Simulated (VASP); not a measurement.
# SrB6 (Pm-3m) in VASP: settings compared, part 2 of 2

VASP 6.6.1. The steps go on from the part before.

## Step 3: Band structure, PBE

INCAR reads:

```
SYSTEM = SrB6
ALGO     = Fast           ! electronic algorithm
EDIFF    = 1E-6           ! SCF threshold, eV
ENCUT    = 520            ! plane-wave cutoff, eV
GGA      = PE             ! functional
ISIF     = 2              ! what is computed and relaxed
ISMEAR   = 0              ! smearing method
KPAR     = 2            
LASPH    = .True.         ! aspherical terms in the spheres
LCHARG   = .False.        ! write CHGCAR
LREAL    = .False.        ! projectors in reciprocal space
LWAVE    = .False.        ! write WAVECAR
NBANDS   = 23             ! bands
NELM     = 80             ! most SCF steps
PREC     = Accurate       ! precision mode
SIGMA    = 0.02           ! smearing width, eV
```

KPOINTS reads:

```
k-points
0
Gamma
  6 6 6
  0 0 0
```

POSCAR reads:

```
SrB6
1.0
    4.1900000000      0.0000000000      0.0000000000
    0.0000000000      4.1900000000      0.0000000000
    0.0000000000      0.0000000000      4.1900000000
Sr B
1 6
Direct
    0.0000000000      0.0000000000      0.0000000000
    0.5000000000      0.7930000000      0.5000000000
    0.5000000000      0.2070000000      0.5000000000
    0.7930000000      0.5000000000      0.5000000000
    0.2070000000      0.5000000000      0.5000000000
    0.5000000000      0.5000000000      0.7930000000
    0.5000000000      0.5000000000      0.2070000000
```

KPOINTS_OPT reads:

```
path GXMGRX,MR
15
line-mode
reciprocal
 0.0000000000  0.0000000000  0.0000000000  G
 0.0000000000  0.5000000000  0.0000000000  X

 0.0000000000  0.5000000000  0.0000000000  X
 0.5000000000  0.5000000000  0.0000000000  M

 0.5000000000  0.5000000000  0.0000000000  M
 0.0000000000  0.0000000000  0.0000000000  G

 0.0000000000  0.0000000000  0.0000000000  G
 0.5000000000  0.5000000000  0.5000000000  R

 0.5000000000  0.5000000000  0.5000000000  R
 0.0000000000  0.5000000000  0.0000000000  X

 0.5000000000  0.5000000000  0.0000000000  M
 0.5000000000  0.5000000000  0.5000000000  R
```

Potentials or basis: VASP PAW PBE potentials, release 64 (Sr_sv, B).

Started as:

```
$ cat potpaw_PBE.64/Sr_sv/POTCAR potpaw_PBE.64/B/POTCAR > POTCAR
$ mpirun -np 2 vasp_std > vasp.out
```

OUTCAR:

```text
SYSTEM = SrB6
   EDIFF = 1E-6
   ENCUT = 520
   GGA = PE
   ISIF = 2
   ISMEAR = 0
   LASPH = .True.
   LREAL = .False.
   NELM = 80
   PREC = Accurate

 ion  position               nearest neighbor table
   1  0.000  0.000  0.000-   2 3.09   3 3.09   4 3.09   5 3.09   6 3.09   7 3.09   2 3.09   3 3.09
                             4 3.09   5 3.09   4 3.09   5 3.09   6 3.09   7 3.09   4 3.09   5 3.09
   2  0.500  0.793  0.500-   3 1.73   4 1.74   5 1.74   6 1.74   7 1.74   1 3.09   1 3.09   1 3.09
                             1 3.09
   3  0.500  0.207  0.500-   2 1.73   4 1.74   5 1.74   6 1.74   7 1.74   1 3.09   1 3.09   1 3.09
                             1 3.09
   4  0.793  0.500  0.500-   5 1.73   3 1.74   2 1.74   6 1.74   7 1.74   1 3.09   1 3.09   1 3.09
[... 733 lines left out ...]
  in kB       23.2045114     23.2045114     23.2045114      0.0000000      0.0000000     -0.0000000
  external PRESSURE =      23.2045114 kB  Pullay stress =       0.0000000 kB

 VOLUME and BASIS-vectors are now :
 -----------------------------------------------------------------------------
  energy-cutoff  :      520.00
  volume of cell :       73.56
      direct lattice vectors                 reciprocal lattice vectors
     4.190000000  0.000000000  0.000000000     0.238663484  0.000000000  0.000000000
     0.000000000  4.190000000  0.000000000     0.000000000  0.238663484  0.000000000
     0.000000000  0.000000000  4.190000000     0.000000000  0.000000000  0.238663484

 POSITION                                       TOTAL-FORCE (eV/Angst)
 -----------------------------------------------------------------------------------
      0.00000      0.00000      0.00000        -0.000000     -0.000000      0.000000
      2.09500      3.32267      2.09500        -0.000000      0.962482      0.000000
      2.09500      0.86733      2.09500         0.000000     -0.962482     -0.000000
      3.32267      2.09500      2.09500         0.962482     -0.000000      0.000000
      0.86733      2.09500      2.09500        -0.962482      0.000000     -0.000000
      2.09500      2.09500      3.32267        -0.000000     -0.000000      0.962482
      2.09500      2.09500      0.86733         0.000000      0.000000     -0.962482
 -----------------------------------------------------------------------------------
    total drift:                                0.000000     -0.000000     -0.000000

  FREE ENERGIE OF THE ION-ELECTRON SYSTEM (eV)
  ---------------------------------------------------
  free  energy   TOTEN  =       -44.9631590964 eV

  energy  without entropy=      -44.9631590964  energy(sigma->0) =      -44.96315910
```

OSZICAR:

```text
N       E                     dE             d eps       ncg     rms          rms(c)
DAV:   1     0.863875820474E+02    0.86388E+02   -0.13465E+04   920   0.113E+03
DAV:   2    -0.446312315262E+02   -0.13102E+03   -0.12432E+03  1194   0.228E+02
DAV:   3    -0.498494285229E+02   -0.52182E+01   -0.51896E+01  1424   0.394E+01
[... 50 lines left out ...]
DAV:   7    -0.307836093053E+04   -0.20024E-05     1171
DAV:   8    -0.307836093061E+04   -0.76619E-07      922
       N       E                     dE             ncg
DAV:   1     0.749423272439E+04   -0.10435E+05      460
DAV:   2     0.626911410968E+04   -0.12251E+04      609
DAV:   3     0.622347498390E+04   -0.45639E+02      736
DAV:   4     0.622242569028E+04   -0.10493E+01      697
DAV:   5     0.622241437092E+04   -0.11319E-01      674
DAV:   6     0.622241429535E+04   -0.75575E-04      689
DAV:   7     0.622241429464E+04   -0.70673E-06      602
```

stdout:

```text
POSCAR found type information on POSCAR SrB
 POSCAR found :  2 types and       7 ions
 scaLAPACK will be used
 LDA part: xc-table for (Slater+PW92), standard interpolation
 POSCAR, INCAR and KPOINTS ok, starting setup
 FFT: planning ... GRIDC
 FFT: planning ... GRID_SOFT
 FFT: planning ... GRID
 WAVECAR not read
 entering main loop
 Start KPOINTS_OPT (optional k-point list driver)
k-point batch [1-20\90]
k-point batch [21-40\90]
k-point batch [41-60\90]
k-point batch [61-80\90]
k-point batch [81-90\90]
```

Hardware: 2 MPI ranks of Intel Xeon Platinum 8259CL at 2.50GHz (Skylake/Cascade Lake), shared host.

Results:

| Property | Result |
| --- | --- |
| Free energy | -44.9632 eV |
| Pressure | 2.3 GPa |
| Largest force | 0.962 eV/Å |
| Band gap on the k mesh | 0.16 eV, direct |
| Band gap along the path | 0.16 eV, direct |

Forces in eV/Å, atoms in the order of the input:
```
Sr   0.000  0.000  0.000
B    0.000  0.962  0.000
B    0.000 -0.962  0.000
B    0.962  0.000  0.000
B   -0.962  0.000  0.000
B    0.000  0.000  0.962
B    0.000  0.000 -0.962
```

Levels at the corners of the path, in eV from the valence-band top:
```tsv
point	band 12	band 13	band 14	band 15	band 16	band 17
Γ	-0.35	-0.35	-0.35	3.09	3.09	3.09
X	-2.03	-1.46	0.00	0.16	3.76	3.76
X	-2.03	-1.46	0.00	0.16	3.76	3.76
M	-2.57	-1.18	-1.18	3.60	3.60	5.32
M	-2.57	-1.18	-1.18	3.60	3.60	5.32
Γ	-0.35	-0.35	-0.35	3.09	3.09	3.09
Γ	-0.35	-0.35	-0.35	3.09	3.09	3.09
R	-0.86	-0.86	-0.86	5.11	5.65	6.87
R	-0.86	-0.86	-0.86	5.11	5.65	6.87
X	-2.03	-1.46	0.00	0.16	3.76	3.76
M	-2.57	-1.18	-1.18	3.60	3.60	5.32
R	-0.86	-0.86	-0.86	5.11	5.65	6.87
```

## Step 4: Band structure, PBEsol

Changes to INCAR since step 3:

```diff
@@ -4,3 +4,3 @@
 ENCUT    = 520            ! plane-wave cutoff, eV
-GGA      = PE             ! functional
+GGA      = PS             ! functional
 ISIF     = 2              ! what is computed and relaxed
```

KPOINTS is that of step 3.

POSCAR is that of step 3.

KPOINTS_OPT is that of step 3.

Started as:

```
$ cat potpaw_PBE.64/Sr_sv/POTCAR potpaw_PBE.64/B/POTCAR > POTCAR
$ mpirun -np 2 vasp_std > vasp.out
```

Hardware: 2 MPI ranks of Intel Xeon Platinum 8259CL at 2.50GHz (Skylake/Cascade Lake), shared host.

The run converged. Its results:

```yaml
Free_energy: -47.1259 eV
Pressure: -0.1 GPa
Largest_force: 0.966 eV/Å
Band_gap_on_the_k_mesh: 0.06 eV, direct
Band_gap_along_the_path: 0.06 eV, direct
```

Forces on the atoms (eV/Å):
```
Sr   0.000  0.000  0.000
B    0.000  0.966  0.000
B    0.000 -0.966  0.000
B    0.966  0.000  0.000
B   -0.966  0.000  0.000
B    0.000  0.000  0.966
B    0.000  0.000 -0.966
```

Levels at the corners of the path, in eV from the valence-band top:
```csv
point,band 12,band 13,band 14,band 15,band 16,band 17
Γ,-0.36,-0.36,-0.36,3.07,3.07,3.07
X,-2.04,-1.45,0.00,0.06,3.73,3.73
X,-2.04,-1.45,0.00,0.06,3.73,3.73
M,-2.59,-1.17,-1.17,3.54,3.54,5.31
M,-2.59,-1.17,-1.17,3.54,3.54,5.31
Γ,-0.36,-0.36,-0.36,3.07,3.07,3.07
Γ,-0.36,-0.36,-0.36,3.07,3.07,3.07
R,-0.85,-0.85,-0.85,5.08,5.50,6.86
R,-0.85,-0.85,-0.85,5.08,5.50,6.86
X,-2.04,-1.45,0.00,0.06,3.73,3.73
M,-2.59,-1.17,-1.17,3.54,3.54,5.31
R,-0.85,-0.85,-0.85,5.08,5.50,6.86
```

Caveat: the PAW data sets were made with another functional, which shifts forces and pressure a little.

## Step 5: Summary

```tsv
level	potentials or basis	gap on the mesh (eV)	pressure (GPa)	largest force (eV/Å)
LDA	VASP PAW LDA potentials, release 64 (Sr_sv, B)	0.05	-4.4	0.75
PBE	VASP PAW PBE potentials, release 64 (Sr_sv, B)	0.16	2.3	0.96
PBEsol	VASP PAW PBE potentials, release 64 (Sr_sv, B)	0.06	-0.1	0.97
```

Alike in all rows: task band structure; no spin polarisation; cell as given; k mesh 6 × 6 × 6; cutoff (eV) 520; smearing gaussian 0.02 eV.

Caveats: the PAW data sets were made with another functional, which shifts forces and pressure a little (some runs).

Absolute energies hang on the potentials; compare differences alone.

## Step 6: Against experiment

Step 2. A measured gap of SrB6 is 1.15 eV (“Bulk Band Gaps in Divalent Hexaborides”, 2001, arxiv:cond-mat/0107429); the calculated 0.05 eV misses it by -1.10 eV. So large a miss can be the level of theory's own, or it may mean another phase, state or a wrong row. Spin-orbit coupling on Sr is left out. The value is that of LDA, without temperature or zero-point motion. Semilocal functionals fall short of measured gaps as a rule.

Step 3. A measured gap of SrB6 is 1.15 eV (“Bulk Band Gaps in Divalent Hexaborides”, 2001, arxiv:cond-mat/0107429); the calculated 0.16 eV misses it by -0.99 eV. Spin-orbit coupling on Sr is left out. The value is that of PBE, without temperature or zero-point motion. Semilocal functionals fall short of measured gaps as a rule.

Step 4. A measured gap of SrB6 is 1.15 eV (“Bulk Band Gaps in Divalent Hexaborides”, 2001, arxiv:cond-mat/0107429); the calculated 0.06 eV misses it by -1.09 eV. So large a miss can be the level of theory's own, or it may mean another phase, state or a wrong row. Spin-orbit coupling on Sr is left out. The value is that of PBEsol, without temperature or zero-point motion. Semilocal functionals fall short of measured gaps as a rule.
